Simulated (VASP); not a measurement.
# CsI: G0W0 on PBE, by tags set and frequency points

CsI, Pm-3m (no. 221), 2 atoms in the cell. PBE, GW; PAW potentials Cs_sv_GW, I_GW (PBE set).

| Tags set | Frequency points | Quasiparticle gap on the mesh (eV) | Gap of the starting point on the mesh (eV) | Quasiparticle gap at the zone centre (eV) | Starting gap at the zone centre (eV) | Correction of the gap between the band edges on the mesh (eV) | Time (s) |
|---|---|---|---|---|---|---|---|
| NOMEGA = 48, OMEGAMAX left out | 48 | 5.89 | 3.96 | 5.89 | 3.96 | 1.93 | 32 |
| NOMEGA = 48, OMEGAMAX = 30 | 48 | 5.90 | 3.96 | 5.90 | 3.96 | 1.94 | 30 |
| NOMEGA = 96, OMEGAMAX left out | 96 | 5.88 | 3.96 | 5.88 | 3.96 | 1.92 | 33 |
| NOMEGA = 96, OMEGAMAX = 30 | 96 | 5.86 | 3.96 | 5.86 | 3.96 | 1.90 | 34 |
| NOMEGA = 96, OMEGAMAX = 20 | 96 | 5.86 | 3.96 | 5.86 | 3.96 | 1.91 | 32 |
| NOMEGA = 96, OMEGAMAX = 60 | 96 | 5.89 | 3.96 | 5.89 | 3.96 | 1.94 | 33 |
| NOMEGA = 200, OMEGAMAX left out | 200 | 5.88 | 3.96 | 5.88 | 3.96 | 1.92 | 35 |
| NOMEGA = 200, OMEGAMAX = 30 | 200 | 5.86 | 3.96 | 5.86 | 3.96 | 1.90 | 37 |

Limits: spin-orbit coupling is left out, which can change the gap by several tenths of an eV or more with I; the gaps are those between levels on the mesh, so a band edge that lies off it isn't seen; an odd mesh misses the points of the zone boundary, where band edges often lie.

## Input of the first row

INCAR.step1:
```
PREC = Accurate
ENCUT = 300
ISMEAR = 0
SIGMA = 0.05
LASPH = T
LREAL = F
GGA = PE
ALGO = Normal
EDIFF = 1E-8
NELM = 150
LWAVE = T
LCHARG = F
KPAR = 4
```

INCAR.step2, as INCAR.step1 but for:
```
- ALGO = Normal
- NELM = 150
+ ALGO = Exact
+ NELM = 1
+ ISTART = 1
+ NBANDS = 224
+ LOPTICS = T
```

INCAR.step3:
```
PREC = Accurate
ENCUT = 300
ISMEAR = 0
SIGMA = 0.05
LASPH = T
LREAL = F
GGA = PE
ALGO = EVGW0
NBANDS = 224
NBANDSGW = 12
ENCUTGW = 100
NOMEGA = 48
PRECFOCK = Fast
ISTART = 1
LWAVE = F
LCHARG = F
NELMGW = 1
KPAR = 4
```

KPOINTS:
```
k-points
0
Gamma
  3 3 3
```

POSCAR:
```
CsI
1.0
    4.5667000000      0.0000000000      0.0000000000
    0.0000000000      4.5667000000      0.0000000000
    0.0000000000      0.0000000000      4.5667000000
Cs I
1 1
Direct
    0.0000000000      0.0000000000      0.0000000000
    0.5000000000      0.5000000000      0.5000000000
```

Commands (each step's output is kept before the next begins):
```
cat potpaw_PBE.64/Cs_sv_GW/POTCAR potpaw_PBE.64/I_GW/POTCAR > POTCAR
cp INCAR.step1 INCAR
mpirun -np 4 vasp_std > vasp.out
cp INCAR.step2 INCAR
mpirun -np 4 vasp_std > vasp.out
cp INCAR.step3 INCAR
mpirun -np 4 vasp_std > vasp.out
```

Changes of the last row against the first:
```
(step 3)
- NOMEGA = 48
+ NOMEGA = 200
+ OMEGAMAX = 30
```

VASP 6.6.1 took 32 s on 4 cores (Intel Xeon Platinum 8488C (Sapphire Rapids)), a shared host.
